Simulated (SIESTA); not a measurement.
CuPd:

```
CELL_PARAMETERS angstrom
1.51733 -2.19697 0.00000
1.51733 2.19697 0.00000
0.00000 0.00000 4.18800
ATOMIC_POSITIONS crystal
Pd 0.50000 0.50000 0.50000
Cu 0.00000 0.00000 0.00000
```

The cell comes from a database or a generator and needn't be the stable form of this composition.

* Program: SIESTA 5.4.2
* Task: single point
* Functional: PBEsol
* Potentials or basis: PseudoDojo 0.4 standard (PBEsol files)
* Basis: DZP (energy shift 0.003 Ry; two zetas on semicore shells)
* Grid cutoff: 800 Ry
* Energy shift: 0.003 Ry
* k mesh: 11 × 11 × 7
* Occupations: fermi-dirac, width 0.05 eV
* Spin: no spin polarisation

On this cell: pressure -8.1 GPa; largest force under 0.003 eV/Å; band gap on the k mesh none (metal or under the smearing width).

The same run follows on a disturbed copy (atoms moved at random, drawn with an rms of 0.05 Å):

```
Pd Cu
1.0
     1.51733   -2.19697    0.00000
     1.51733    2.19697    0.00000
     0.00000    0.00000    4.18800
Pd Cu
1 1
Direct
  0.49716 0.48893 0.49977
  0.00298 0.02827 0.00681
```

**Question.** What does the disturbed cell give?

**Answer.** The energy (extrapolated to zero smearing) moves by +5.6 meV/atom; pressure -7.8 GPa; largest force 0.353 eV/Å; band gap on the k mesh none (metal or under the smearing width).

Forces on the atoms (eV/Å):
```
Pd   0.258 -0.028  0.239
Cu  -0.258  0.028 -0.239
```

Stress tensor (GPa, compression positive):
```
-7.86 -0.10  0.38
-0.10 -8.93 -0.05
 0.38 -0.05 -6.67
```

Caveats: short orbitals over semicore shells can move pressures by several GPa; the basis of atomic orbitals isn't converged, which shifts pressures, moduli and gaps.

Time and hardware: of two timed runs behind this (PBEsol single point; inputs of 2 atoms), the shorter took 84 s of wall time and the longer 85 s, on one thread of Arm Neoverse V1. Launch command: `siesta CuPd.fdf > CuPd.out 2>&1`. The hosts were shared, so the times are rough.
